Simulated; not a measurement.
# CuCl: equation of state, part 4 of 4

Aim: scale the cell of CuCl up and down at fixed shape and fractional positions, and get the equilibrium volume and bulk modulus with LAPW, PAW and all-electron datasets made for the crystal.

DFT PBE; a database cell (COD). «Crystal datasets» are all-electron PAW datasets made for this crystal.

## 12. Volume × 1.04, PAW

File input.yaml:

```yaml
crystal:
  lattice:
    - [3.9614535634, 0.0, 0.0]
    - [-1.9807267817, 3.4307194218, 0.0]
    - [0.0, 0.0, 6.5044833725]
  atoms:
    - { symbol: Cu, position: [0.3333333333, 0.6666666667, 0.0] }
    - { symbol: Cu, position: [0.6666666667, 0.3333333333, 0.5] }
    - { symbol: Cl, position: [0.3333333333, 0.6666666667, 0.385] }
    - { symbol: Cl, position: [0.6666666667, 0.3333333333, 0.885] }
kpoints:
  mp_grid: { grid: [12, 12, 7] }
scf:
  occupations: { method: fermi_dirac, width: 0.03 }
hamiltonian:
  xc: pbe
  pseudopotentials: { kind: paw }
output:
  forces: true
  stress: true
  eigenvalues: true
  efg: { contact_densities: true }
```

Command:

```
dft run input.yaml --threads 1 --pin off --max-ram 6144MiB --backend cpu --events-out ev --progress --plain --runs-dir out
```

The program printed:

```text
Engine: dft
Pseudopotentials: kind: paw
Pseudopotential: Cu, paw, valence charge 19, recommended cutoff 420 eV (normal)
Pseudopotential: Cl, paw, valence charge 7, recommended cutoff 420 eV (normal)
Functional definition: PBE
  parameter kappa = 0.804
  parameter beta = 0.06672455060314922
  exchange = pbe_x(kappa = kappa, mu = beta*pi^2/3)
  correlation = pbe_c(beta = beta)
Crystal: 4 atoms, lattice volume = 88.400 Å³
Basis set: ecut = 420 eV, 1761 PW (Γ), exchange–correlation on 54×54×90 points (8 copies of the dense FFT grid, shifted against one another)
Bands: 32, of which v1, the nominal top of the filled ones, is band 26 counted from 1 (25 counted from 0)
Symmetry: 12 space group operations
Space group: P63mc (ITA 186), of the structure as read, at distance tolerance 4.5e-5 Å
k-points: 76 of 1008 (time reversal used)
Non-local potential: Cu, projectors of the file, l = 0: 3, l = 1: 2, l = 2: 3, l = 3: 1
Non-local potential: Cl, projectors of the file, l = 0: 2, l = 1: 2, l = 2: 2
PAW form: soft (Blöchl's): semilocal exchange-correlation on the pseudo side does not see the compensation charge
PAW one-centre angular grid: Cu, 590 points (default); XC on 64 Gauss nodes
PAW one-centre angular grid: Cl, 110 points (default); XC on 64 Gauss nodes
Initial density: superposition of atomic densities (neutral atoms: chi_scale 0, normalization atom), corrected by the library's trained network
Initial wavefunctions: pseudopotential atomic-orbital guess
Functional: x = pbe(κ = 0.804, μ = 0.2195149727645171), c = pbe(β = 0.06672455060314922)
SCF iter   1: F=—  HF=-15410.741926 eV  |F-HF|=—  |Δ(HF+E_count)|=         —  Δρ=1.88e-3  dr2=1.91e-3  ethr=1.77e-3  ⟨swp⟩=6.4  Hψ=10439  notcnv=0  defer=1
preconditioner: auto → Resta (q_TF=auto, 2.497 Å⁻¹)  ε∞=7.7  [insulator: Δε(μ)=0.406 eV  Ē_g=9.134 eV  σ=0.030 eV  W_gap=1.00  n_scr=22 (ndim 8)  ℏωp=23.7 eV  f_vac=0.177  D(μ)=0.00/eV (n_scr^D=0)  ε∞_Penn≈7.7]
SCF iter   2: F=—  HF=-15410.742331 eV  |F-HF|=—  |Δ(HF+E_count)|=   4.06e-4  Δρ=1.11e-3  dr2=5.76e-4  ethr=3.67e-6  ⟨swp⟩=2.6  Hψ=5602  notcnv=0  defer=100
SCF iter   3: F=—  HF=-15410.742097 eV  |F-HF|=—  |Δ(HF+E_count)|=   2.34e-4  Δρ=4.52e-4  dr2=1.62e-4  ethr=1.11e-6  ⟨swp⟩=2.0  Hψ=4111  notcnv=0  defer=45
automatic band count: iteration 3 solves 31 bands in place of 32: the levels show a gap, and the empty bands left out lie too high to hold charge; the band table lists the bands solved (type scf.n_extra_bands for more)
SCF iter   4: F=—  HF=-15410.742112 eV  |F-HF|=—  |Δ(HF+E_count)|=   1.43e-5  Δρ=1.25e-4  dr2=2.21e-5  ethr=3.12e-7  ⟨swp⟩=2.6  Hψ=3489  notcnv=0  defer=45
SCF iter   5: F=—  HF=-15410.742120 eV  |F-HF|=—  |Δ(HF+E_count)|=   7.93e-6  Δρ=6.35e-5  dr2=4.71e-6  ethr=4.26e-8  ⟨swp⟩=2.0  Hψ=3468  notcnv=0  defer=45
SCF iter   6: F=—  HF=-15410.742123 eV  |F-HF|=—  |Δ(HF+E_count)|=   3.52e-6  Δρ=1.93e-5  dr2=3.48e-7  ethr=9.06e-9  ⟨swp⟩=2.0  Hψ=3437  notcnv=0  defer=45
SCF iter   7: F=-15410.742123 eV  HF=-15410.742123 eV  |F-HF|=4.02e-8  |Δ(HF+E_count)|=   3.45e-7  Δρ=6.61e-6  dr2=3.87e-8  ethr=1.92e-10  ⟨swp⟩=6.8  Hψ=10036  notcnv=0
SCF 1 converged in 7 iterations: F = -15410.742123 eV  dr2 = 3.87e-8
SCF converged after 7 iterations
Free energy (F): -15410.742123 eV
Harris-Foulkes:  -15410.742123 eV  (|F-HF|=4.02e-8)
Internal energy: -15410.742118 eV  (E = F + TS)
E sigma→0 (E₀):  -15410.742121 eV
Entropy (-TS):   -0.000005 eV (-0.001 meV/atom)
Fermi energy:    6.270438 eV
--- Per-component energies (eV) ---
  E_band       = -1091.804309
  E_kinetic    = 920.970831
  E_local      = -12099.118144  (includes V_loc(G=0)·N_el)
  E_nonlocal   = 877.476850
  E_hartree    = 5318.776716
  E_xc         = -385.703379
  E_vxc        = -464.924289  (∫ρ·V_xc dr)
  E_paw        = -4680.164410  (= ΣΔE_a)
  E_vpaw       = -963.744293  (= ΣTr[D̂ρ^β])
  E_aug_tail   = 0.000766  (compensation charges beyond the density's cutoff)
  E_ewald      = -5362.981347
  E_smearing   = -0.000005  (= −TS)
  E_closure    = 0.000000  (closes the sum)
  Σ components = -15410.742123   (vs F -15410.742123, Δ=0.00e0)
--- Forces (eV/Å), atoms counted from 1 ---
  atom   1  Cu     0.00000000    -0.00000000     0.01468675
  atom   2  Cu     0.00000000    -0.00000000     0.01468675
  atom   3  Cl     0.00000000     0.00000000    -0.01465175
  atom   4  Cl    -0.00000000    -0.00000000    -0.01465175
  max |Σ_I F_I| component: 7.00e-5 eV/Å
--- Stress (GPa, compression-positive) ---
       -3.638206       0.000000      -0.000000
        0.000000      -3.638206       0.000000
       -0.000000       0.000000      -3.746384
  P = ⅓ Tr σ = -3.6743 GPa (-36.743 kbar)
--- PAW observables at the nuclei: V_zz in 10²¹ V/m², potentials from the cell's mean, atoms counted from 1 ---
  atom   1  Cu V_zz =    +0.901887   η = 0.0000   by run symmetry: allowed
            electrostatic potential = -3753.060063 V   contact ρ = 147532.224027 e/Å³
  atom   2  Cu V_zz =    +0.901887   η = 0.0000   by run symmetry: allowed
            electrostatic potential = -3753.060063 V   contact ρ = 147532.224027 e/Å³
  atom   3  Cl V_zz =    -1.111524   η = 0.0000   by run symmetry: allowed
            electrostatic potential = -1773.396219 V   contact ρ = 24095.309251 e/Å³
  atom   4  Cl V_zz =    -1.111524   η = 0.0000   by run symmetry: allowed
            electrostatic potential = -1773.396219 V   contact ρ = 24095.309251 e/Å³
--- Band table (eV; the first three rows and the last of 76) ---
  k-point 0: bands = ["-104.7687", "-104.7686", "-62.2014", "-62.2014", "-62.2014", "-62.2014", "-62.1998", "-62.1996", "-10.5116", "-10.1847", "0.0787", "1.4130", "1.4130", "1.4703", "1.4703", "1.6493", "4.7590", "4.7590", "4.9194", "4.9194", "4.9795", "5.6598", "5.6598", "5.8357", "6.0422", "6.0422", "6.4285", "8.4968", "12.3711", "12.6363", "12.6363"]
  k-point 1: bands = ["-104.7687", "-104.7686", "-62.2014", "-62.2014", "-62.2014", "-62.2014", "-62.1998", "-62.1996", "-10.4963", "-10.2018", "0.1390", "1.4154", "1.4154", "1.4670", "1.4670", "1.5417", "4.7689", "4.7689", "4.9142", "4.9142", "5.0180", "5.6760", "5.6760", "5.7358", "6.0212", "6.0212", "6.6663", "8.4800", "12.2209", "12.6139", "12.6481"]
  k-point 2: bands = ["-104.7687", "-104.7686", "-62.2014", "-62.2014", "-62.2014", "-62.2014", "-62.1997", "-62.1996", "-10.4527", "-10.2491", "0.3139", "1.2669", "1.4223", "1.4223", "1.4579", "1.4579", "4.7958", "4.7958", "4.8974", "4.8974", "5.1231", "5.5810", "5.7233", "5.7233", "5.9633", "5.9633", "7.1672", "8.3966", "11.9025", "12.1638", "12.6978"]
  k-point 75: bands = ["-104.7686", "-104.7686", "-62.2015", "-62.2015", "-62.2015", "-62.2015", "-62.1997", "-62.1997", "-10.0900", "-10.0900", "0.2383", "0.2383", "0.7873", "0.8751", "1.5836", "1.5836", "4.6753", "4.7051", "4.8998", "4.8998", "5.0800", "5.0869", "5.0869", "5.1101", "5.3640", "5.3640", "10.1224", "10.1224", "11.5311", "11.8315", "11.8315"]
```

It took 12 s on 1 thread of Intel Xeon Platinum 8488C (Sapphire Rapids), shared host; peak memory 0.48 GiB.

In short: pressure -3.67 GPa; gap on the k mesh 0.39 eV; largest force 0.015 eV/Å; Vzz Cu1 0.90 (η = 0.00), Cl3 -1.11 (η = 0.00) (10²¹ V/m²).

## 13. Volume × 1.04, crystal datasets

input.yaml, as its differences from that of step 12:

```diff
@@ -16,3 +16,3 @@
   xc: pbe
-  pseudopotentials: { kind: paw }
+  pseudopotentials: { kind: all_electron, datasets: crystal }
 output:
```

Command:

```
dft run input.yaml --threads 1 --pin off --max-ram 6144MiB --backend cpu --events-out ev --progress --plain --runs-dir out
```

The program printed:

```text
hamiltonian.pseudopotentials.datasets: crystal makes datasets for this crystal and solves the spheres of its atoms anew in each pass: cutoff 280.0 eV, the density's 1120.0 eV; for an error of 0.50 meV an atom under PBE, 2.0 meV for the cell; an energy difference from a run of another recipe may be off by several times the error for the cell, under r2SCAN by more, where some 0.1 meV an atom stays at smaller errors; Cl in spheres of 1.122 Å, 7 of its electrons in bands; Cu in spheres of 1.281 Å, 11 of its electrons in bands, 8 on its site; only band paths and densities of states list, in semicore columns, the levels of the semicore shells that are solved separately: 3s of Cu, 3p of Cu
Engine: dft
Pseudopotentials: kind: all_electron
Pseudopotential: Cu, paw, valence charge 19, recommended cutoff 280 eV (normal), Koelling and Harmon's equation, gaussian nucleus
Pseudopotential: Cl, paw, valence charge 7, recommended cutoff 280 eV (normal), Koelling and Harmon's equation, gaussian nucleus
Functional definition: PBE
  parameter kappa = 0.804
  parameter beta = 0.06672455060314922
  exchange = pbe_x(kappa = kappa, mu = beta*pi^2/3)
  correlation = pbe_c(beta = beta)
Crystal: 4 atoms, lattice volume = 88.400 Å³
Basis set: ecut = 280 eV, 953 PW (Γ), exchange–correlation on 48×48×72 points (8 copies of the dense FFT grid, shifted against one another)
Bands: 22, of which v1, the nominal top of the filled ones, is band 18 counted from 1 (17 counted from 0)
Symmetry: 12 space group operations
Space group: P63mc (ITA 186), of the structure as read, at distance tolerance 4.5e-5 Å
k-points: 76 of 1008 (time reversal used)
Non-local potential: Cu, projectors of the file, l = 0: 1, l = 1: 1, l = 2: 2
Non-local potential: Cl, projectors of the file, l = 0: 1, l = 1: 1, l = 2: 2
PAW form: soft (Blöchl's): semilocal exchange-correlation on the pseudo side does not see the compensation charge
PAW one-centre angular grid: Cu, 590 points (default); XC on its mesh's 1903 points in the sphere
PAW one-centre angular grid: Cl, 110 points (default); XC on its mesh's 1913 points in the sphere
Initial density: superposition of atomic densities (neutral atoms: chi_scale 0, normalization atom)
Initial wavefunctions: pseudopotential atomic-orbital guess
Functional: x = pbe(κ = 0.804, μ = 0.2195149727645171), c = pbe(β = 0.06672455060314922)
iter 1 solved again at ethr=4.09e-3 eV; its pass at ethr=1.00e-1 eV (dr2=1.47e0 eV) is discarded
SCF iter   1: F=—  HF=-115186.371052 eV  |F-HF|=—  |Δ(HF+E_count)|=         —  Δρ=3.23e-2  dr2=1.36e0  ethr=4.09e-3  ⟨swp⟩=4.0  Hψ=8865  notcnv=0
preconditioner: auto → Resta (q_TF=auto, 2.349 Å⁻¹)  ε∞=9.8  [insulator: Δε(μ)=0.122 eV  Ē_g=7.989 eV  σ=0.030 eV  W_gap=0.63  n_scr=22 (ndim 8)  ℏωp=23.7 eV  f_vac=0.049  D(μ)=0.20/eV (n_scr^D=0)  ε∞_Penn≈9.8]
SCF iter   2: F=—  HF=-115186.174024 eV  |F-HF|=—  |Δ(HF+E_count)|=   1.97e-1  Δρ=1.52e-2  dr2=1.64e-1  ethr=3.76e-3  ⟨swp⟩=3.2  Hψ=4405  notcnv=0  defer=2
SCF iter   3: F=—  HF=-115186.083492 eV  |F-HF|=—  |Δ(HF+E_count)|=   9.05e-2  Δρ=1.33e-2  dr2=1.95e-1  ethr=4.55e-4  ⟨swp⟩=4.1  Hψ=4757  notcnv=0  defer=1
iter 4 solved again at ethr=3.34e-5 eV; its pass at ethr=4.55e-4 eV (dr2=1.20e-2 eV) is discarded
SCF iter   4: F=—  HF=-115186.041151 eV  |F-HF|=—  |Δ(HF+E_count)|=   4.23e-2  Δρ=3.90e-3  dr2=1.19e-2  ethr=3.34e-5  ⟨swp⟩=2.1  Hψ=7870  notcnv=0  defer=5
SCF iter   5: F=—  HF=-115186.044236 eV  |F-HF|=—  |Δ(HF+E_count)|=   3.08e-3  Δρ=2.75e-3  dr2=5.55e-3  ethr=3.31e-5  ⟨swp⟩=3.0  Hψ=3421  notcnv=0  defer=1
SCF iter   6: F=—  HF=-115186.047410 eV  |F-HF|=—  |Δ(HF+E_count)|=   3.17e-3  Δρ=1.11e-3  dr2=1.33e-3  ethr=1.54e-5  ⟨swp⟩=2.6  Hψ=3413  notcnv=0  defer=11
SCF iter   7: F=—  HF=-115186.047725 eV  |F-HF|=—  |Δ(HF+E_count)|=   3.16e-4  Δρ=1.97e-4  dr2=7.24e-5  ethr=3.71e-6  ⟨swp⟩=3.1  Hψ=4092  notcnv=0  defer=2
SCF iter   8: F=—  HF=-115186.047842 eV  |F-HF|=—  |Δ(HF+E_count)|=   1.17e-4  Δρ=1.59e-4  dr2=2.20e-5  ethr=2.01e-7  ⟨swp⟩=3.0  Hψ=4034  notcnv=0
SCF iter   9: F=—  HF=-115186.047887 eV  |F-HF|=—  |Δ(HF+E_count)|=   4.48e-5  Δρ=5.29e-5  dr2=2.18e-6  ethr=6.12e-8  ⟨swp⟩=3.0  Hψ=3770  notcnv=0  defer=1
SCF iter  10: F=—  HF=-115186.047889 eV  |F-HF|=—  |Δ(HF+E_count)|=   2.11e-6  Δρ=1.34e-5  dr2=2.03e-7  ethr=6.06e-9  ⟨swp⟩=3.8  Hψ=4406  notcnv=0
SCF iter  11: F=-115186.047890 eV  HF=-115186.047890 eV  |F-HF|=1.54e-8  |Δ(HF+E_count)|=   2.61e-7  Δρ=5.17e-6  dr2=2.65e-8  ethr=5.65e-10  ⟨swp⟩=3.0  Hψ=3684  notcnv=0
SCF 1 converged in 11 iterations: F = -115186.047891 eV  dr2 = 2.65e-8
  Residual-converged pass: ⟨swp⟩=4.0  Hψ=4866  notcnv=0  max |occ|·‖R‖ = 6.6e-6 eV (tolerance 6.7e-6 eV)  dr2=2.62e-8  dr2_onsite=2.99e-8  max |Δocc| = 4.3e-11
SCF converged after 11 iterations
Free energy (F): -115186.047891 eV
Harris-Foulkes:  -115186.047891 eV  (|F-HF|=1.54e-8)
Internal energy: -115186.047886 eV  (E = F + TS)
E sigma→0 (E₀):  -115186.047888 eV
Entropy (-TS):   -0.000005 eV (-0.001 meV/atom)
Past the cutoff: the bands carry plane waves up to 1.75 times it, of which those up to 1.5 times it add -0.000255 eV an atom, each by itself; the spheres take 0.000281 eV an atom off the energy for waves past 1.75 times it
By the cutoff:   a pressure is off by up to 0.007 GPa (1.2 times the spheres' own share and the shells' term, over an atom's volume, and 0.004 GPa: a bound that held against runs at twice the plane waves)
Past the cutoffs: a stress includes 0.0023 GPa for waves and charges beyond them, in addition to the slope of what the spheres take
In the spheres:  the bands' charges fall short by 6.2e-8 e at most (sound up to 1e-3), those of shells solved beside the bands by 4.3e-8 e (sound up to 5e-4)
Fermi energy:    6.564398 eV
--- Per-component energies (eV) ---
  The terms above E_closure are by the made datasets' own strengths, without shells solved beside the bands.
--- Forces (eV/Å), atoms counted from 1 ---
  atom   1  Cu    -0.00000000    -0.00000000     0.01519169
  atom   2  Cu     0.00000000     0.00000000     0.01519169
  atom   3  Cl     0.00000000     0.00000000    -0.01517425
  atom   4  Cl    -0.00000000     0.00000000    -0.01517425
  max |Σ_I F_I| component: 3.49e-5 eV/Å
--- Stress (GPa, compression-positive) ---
       -3.614399       0.000000      -0.000000
        0.000000      -3.614399       0.000000
       -0.000000       0.000000      -3.724836
  P = ⅓ Tr σ = -3.6512 GPa (-36.512 kbar)
  It holds what live shells' own plane waves past their cutoff add
--- PAW observables at the nuclei: V_zz in 10²¹ V/m², potentials from the cell's mean, atoms counted from 1 ---
  atom   1  Cu V_zz =    +0.884035   η = 0.0000   by run symmetry: allowed
            electrostatic potential = -3752.967536 V   contact ρ = 147603.896148 e/Å³
  atom   2  Cu V_zz =    +0.884035   η = 0.0000   by run symmetry: allowed
            electrostatic potential = -3752.967536 V   contact ρ = 147603.896148 e/Å³
  atom   3  Cl V_zz =    -1.103479   η = 0.0000   by run symmetry: allowed
            electrostatic potential = -1773.401111 V   contact ρ = 24120.137010 e/Å³
  atom   4  Cl V_zz =    -1.103479   η = 0.0000   by run symmetry: allowed
            electrostatic potential = -1773.401111 V   contact ρ = 24120.137010 e/Å³
--- Band table (eV; the first three rows and the last of 76) ---
  k-point 0: bands = ["-10.2169", "-9.8907", "0.3732", "1.7063", "1.7063", "1.7632", "1.7632", "1.9424", "5.0531", "5.0531", "5.2135", "5.2135", "5.2737", "5.9538", "5.9538", "6.1291", "6.3357", "6.3357", "6.7228", "8.7908"]
  k-point 1: bands = ["-10.2016", "-9.9077", "0.4333", "1.7086", "1.7086", "1.7599", "1.7599", "1.8348", "5.0630", "5.0630", "5.2083", "5.2083", "5.3122", "5.9699", "5.9699", "6.0294", "6.3148", "6.3148", "6.9605", "8.7740"]
  k-point 2: bands = ["-10.1582", "-9.9549", "0.6080", "1.5601", "1.7155", "1.7155", "1.7509", "1.7509", "5.0899", "5.0899", "5.1915", "5.1915", "5.4173", "5.8749", "6.0172", "6.0172", "6.2569", "6.2569", "7.4612", "8.6906"]
  k-point 75: bands = ["-9.7961", "-9.7961", "0.5322", "0.5322", "1.0814", "1.1690", "1.8772", "1.8772", "4.9697", "4.9995", "5.1940", "5.1940", "5.3741", "5.3812", "5.3812", "5.4041", "5.6581", "5.6581", "10.4178", "10.4178"]
```

It took 39 s on 1 thread of Intel Xeon Platinum 8488C (Sapphire Rapids), shared host; peak memory 1.1 GiB.

Result: pressure -3.65 GPa; gap on the k mesh 0.39 eV; largest force 0.015 eV/Å; Vzz Cu1 0.88 (η = 0.00), Cl3 -1.10 (η = 0.00) (10²¹ V/m²).

## 14. The equation of state

```
          method  volume (Å³/atom)  F above the lowest (meV/atom)  pressure (GPa)  gap on the k mesh (eV)  largest force (eV/Å)  Vzz Cu1 (10²¹ V/m²)  Vzz Cl3 (10²¹ V/m²)
            LAPW            19.975                            0.0            0.18                    0.54                 0.100                    –                    –
            LAPW            20.825                            4.1           -1.65                    0.47                 0.061                    –                    –
            LAPW            21.463                           12.9           -2.75                    0.43                 0.037                    –                    –
            LAPW            22.100                           25.7           -3.65                    0.39                 0.015                    –                    –
             PAW            19.975                            0.0            0.15                    0.54                 0.100                 1.04                -0.96
             PAW            20.825                            4.3           -1.68                    0.47                 0.061                 0.98                -1.02
             PAW            21.463                           13.2           -2.78                    0.43                 0.036                 0.94                -1.07
             PAW            22.100                           26.1           -3.67                    0.39                 0.015                 0.90                -1.11
crystal datasets            19.975                              –            0.18                    0.54                 0.100                 1.03                -0.94
crystal datasets            20.825                              –           -1.65                    0.47                 0.061                 0.97                -1.01
crystal datasets            21.463                              –           -2.75                    0.43                 0.037                 0.92                -1.06
crystal datasets            22.100                              –           -3.65                    0.39                 0.015                 0.88                -1.10
```

## 15. Outcome

What follows sums up all 4 parts.

| quantity | value |
| --- | --- |
| equilibrium volume (LAPW) | 20.051 Å³/atom |
| bulk modulus (LAPW) | 48 GPa |
| its pressure derivative (LAPW) | 5.1 |
| equilibrium volume (PAW) | 20.037 Å³/atom |
| bulk modulus (PAW) | 48 GPa |
| its pressure derivative (PAW) | 5.1 |
| equilibrium volume (crystal datasets) | 20.050 Å³/atom |
| bulk modulus (crystal datasets) | 48 GPa |
| its pressure derivative (crystal datasets) | 5.1 |

**Reading.** By LAPW, the pressure vanishes at 20.05 Å³/atom (-5.6 % from the starting cell) and the bulk modulus there is 48 GPa (Birch-Murnaghan, third order). Shape and positions are held, so a fully relaxed modulus can be lower. PAW's volume lies -0.07 % and its modulus +0.1 % from LAPW's. The gap goes from 0.54 eV at the smallest volume to 0.39 eV at the largest. No thermal or zero-point expansion is included.
